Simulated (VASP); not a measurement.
The system is ScS.

```
Sc S
1.0
     0.00000    2.58300    2.58300
     2.58300    0.00000    2.58300
     2.58300    2.58300    0.00000
Sc S
1 1
Direct
  0.50000 0.50000 0.50000
  0.00000 0.00000 0.00000
```

* Program: VASP 6.6.1
* Task: relaxation of cell and atoms
* Functional: PBE
* Potentials or basis: VASP PAW PBE potentials, release 64 (Sc_sv, S_h)
* Cutoff: 980 eV
* k mesh: 9 × 9 × 9
* Occupations: fermi-dirac, width 0.05 eV
* Spin: no spin polarisation

At the start: pressure 3.5 GPa; volume 17.23 Å³/atom.

**Question.** How do energy, volume and symmetry change on relaxing?

**Answer.** Over 3 steps the energy falls by 6.1 meV/atom and the volume is 17.81 Å³/atom (+3.3 %); space group Fm-3m (No. 225, to 0.05 Å).

Step by step:
| step | energy change (eV) | largest force (eV/Å) | pressure (GPa) | volume (Å³) |
| --- | --- | --- | --- | --- |
| 1 | 0.0000 | 0.0000 | 3.49 | 34.47 |
| 2 | -0.0073 | 0.0000 | -2.01 | 36.37 |
| 3 | -0.0122 | 0.0000 | 0.06 | 35.62 |

Final structure:
```
Sc S
1.0
     0.00000    2.61140    2.61140
     2.61140    0.00000    2.61140
     2.61140    2.61140    0.00000
Sc S
1 1
Cartesian
  2.6114 2.6114 2.6114
  0.0000 0.0000 0.0000
```

Run time: the PBE cell relaxation behind this (2 atoms in its input) took 72 s (wall time) on one MPI rank of Intel Xeon 6975P-C (Granite Rapids). The command was `mpirun -np 1 vasp_std > vasp.out`. The host was shared, so the time is rough.
